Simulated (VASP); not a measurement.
A run of VASP 6.6.1 is set up as follows.

The input INCAR:

```
SYSTEM = ZrSiO4
PREC = Accurate
ENCUT = 600
EDIFF = 1E-6
ISMEAR = -1
SIGMA = 0.05
LREAL = .FALSE.
LASPH = .TRUE.
NELM = 80
ALGO = Fast
ISIF = 3
LWAVE = .FALSE.
LCHARG = .FALSE.
IBRION = 2
NSW = 40
EDIFFG = -0.02
```

The input KPOINTS:

```
Automatic mesh
0
G
  5 5 5
  0 0 0
```

File POSCAR:

```
ZrSiO4
1.0
   -3.3035000000      3.3035000000      2.9910000000
    3.3035000000     -3.3035000000      2.9910000000
    3.3035000000      3.3035000000     -2.9910000000
Zr Si O
2 2 8
Direct
    0.0000000000      0.0000000000      0.0000000000
    0.7500000000      0.2500000000      0.5000000000
    0.5000000000      0.5000000000      0.0000000000
    0.2500000000      0.7500000000      0.5000000000
    0.6797000000      0.4958000000      0.8161000000
    0.2458000000      0.9297000000      0.3161000000
    0.6797000000      0.8636000000      0.1839000000
    0.6136000000      0.9297000000      0.6839000000
    0.0703000000      0.3864000000      0.3161000000
    0.5042000000      0.3203000000      0.1839000000
    0.0703000000      0.7542000000      0.6839000000
    0.1364000000      0.3203000000      0.8161000000
```

Potentials or basis: VASP PAW LDA potentials, release 64 (Zr_sv, Si, O).

Launch:

```bash
$ cat potpaw_LDA.64/Zr_sv/POTCAR potpaw_LDA.64/Si/POTCAR potpaw_LDA.64/O/POTCAR > POTCAR
$ mpirun -np 1 vasp_std > vasp.out
```

Problem. What does it give for the relaxed volume?

Solution. 10.66 Å³/atom.

Problem. What does it give for the band gap on the k mesh?

Solution. 4.77 eV, indirect (least direct gap 5.05 eV).

Problem. What does it give for the relaxed cell?

Solution. a = 5.510 Å, b = 5.510 Å, c = 5.510 Å, α = 106.89°, β = 106.89°, γ = 114.76°.

Problem. What does it give for the space group after relaxing (to 0.05 Å)?

Solution. I4_1/amd (No. 141).

Stress tensor (GPa, compression positive):
```
-0.03  0.00  0.00
 0.00 -0.03  0.00
 0.00  0.00  0.21
```

Caveat: an odd mesh through Γ misses points on the zone boundary, where band edges often lie. As with any semilocal functional, this LDA gap is likely too small.

The LDA cell relaxation behind this (12 atoms in its input) needed 11 min of wall time on one MPI rank of Intel Xeon Platinum 8488C (Sapphire Rapids). The host was shared with other jobs.
